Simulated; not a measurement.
## Stress against strain in Li3Sb

```
CELL_PARAMETERS angstrom
0.00000 3.27950 3.27950
3.27950 0.00000 3.27950
3.27950 3.27950 0.00000
ATOMIC_POSITIONS crystal
Li 0.50000 0.50000 0.50000
Li 0.25000 0.25000 0.25000
Li 0.75000 0.75000 0.75000
Sb 0.00000 0.00000 0.00000
```

Atoms are numbered in the order listed.

The conventional cell has a = 6.559 Å, b = 6.559 Å, c = 6.559 Å, α = 90.00°, β = 90.00°, γ = 90.00°. Li (atom 1) has 8 Li at 2.84 Å as nearest neighbours. Around Li (atom 2) lie 4 Li at 2.84 Å and 4 Sb at 2.84 Å. Sb (atom 4) is surrounded by 8 Li at 2.84 Å.

The cell comes from COD entry 1011380, which wasn't checked; take it as a given geometry. It is an old determination, and later ones may differ.

Spin–orbit coupling is left out, though it moves levels of the heavy atoms by tenths of an eV or more.

Level of theory: DFT, LDA, all-electron LAPW, scalar-relativistic.

Sampling and basis: a Γ-centred 11×11×11 k mesh, Fermi–Dirac smearing of 0.08 eV, basis error target 0.5 meV/atom, no spin polarisation.

The strain is applied along the Cartesian axes of the cell as listed (γ is the engineering shear, twice εxy = εyz = εzx). Fractional coordinates are held (clamped ions).

σ is the change of stress from the unstrained cell, whose pressure is -2.59 GPa (positive in compression); in σ tension is positive, so slopes are stress–strain coefficients at that pressure.

Only quantities that a quadratic follows smoothly over the whole series are listed; rougher ones are left out.

| γ | σxy (GPa) |
| --- | --- |
| -0.0200 | -0.93 |
| -0.0100 | -0.46 |
| 0.0000 | 0.00 |
| 0.0200 | 0.88 |

**Question.** Fit the series and read off the stiffness at zero strain.

**Answer.** Least-squares fits y = p0 + p1 x + p2 x² to the rows give σxy (GPa): p1 = 45.3, p2 = -61. So C44 (clamped ions) = 45 GPa.

**Question.** One run, at γ = 0.0100, is withheld. Predict its row.

**Answer.** The fits give 0.45; the run gave 0.45.

Run times: 5 timed runs behind this (inputs of 4 atoms) took 12 to 33 s of wall time each (median 31 s), on one thread of Arm Neoverse V2 or Intel Xeon 6975P-C (Granite Rapids). Launch command: `dft run input.yaml --threads 1 --pin off --max-ram 4096MiB --backend cpu --events-out ev --progress --plain --runs-dir out`. The hosts were shared, and the program was a development build.
